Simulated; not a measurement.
Hf₂S: computed properties

Theory: DFT PBE, scalar-relativistic, plane waves, PAW.

Cutoff 420 eV; k points 12×12×4 on the computed 6-atom cell (Γ-centred); Gaussian smearing, width 0.10 eV; no spin polarisation.

The structure is relaxed at this level of theory with its symmetry kept. Whether it is the stable form of this composition wasn't checked.

The structure is hexagonal, space group P6_3/mmc (No. 194). The conventional cell has a = 3.388 Å, b = 3.388 Å, c = 11.805 Å, α = 90.00°, β = 90.00°, γ = 120.00°. Hf (site symmetry 3m) has 3 S at 2.63 Å as nearest neighbours. Around S (site symmetry -6m2) lie 6 Hf at 2.63 Å.

| Property | Result |
| --- | --- |
| Volume per atom | 19.56 Å³ |
| Formation energy from the elements' standard states (uncorrected) | -1.025 eV/atom |
| Kohn–Sham band gap | none (metal) |
| Density of states at the Fermi level | 2.62 states/eV per cell |
| Löwdin character within 0.5 eV of the Fermi level | Hf 5d 89 %, unprojected 6 % |
| Bulk modulus | 130 GPa |
| Its pressure derivative | 3.9 |
| Bader charges (e) | Hf (4 in the cell) 0.69, S (2 in the cell) -1.38 |

Spin-orbit coupling is left out, which matters for the bands of heavy elements.

Run times: 11 of the runs behind this (inputs of 2 to 32 atoms) took 16 s to 4.1 min of wall time each (median 1.9 min), on 1 to 10 threads of Intel Xeon Platinum 8175M (Skylake/Cascade Lake) or Intel Xeon Platinum 8259CL (Skylake/Cascade Lake), where recorded. Some hosts were shared with other jobs. The program was a development build.
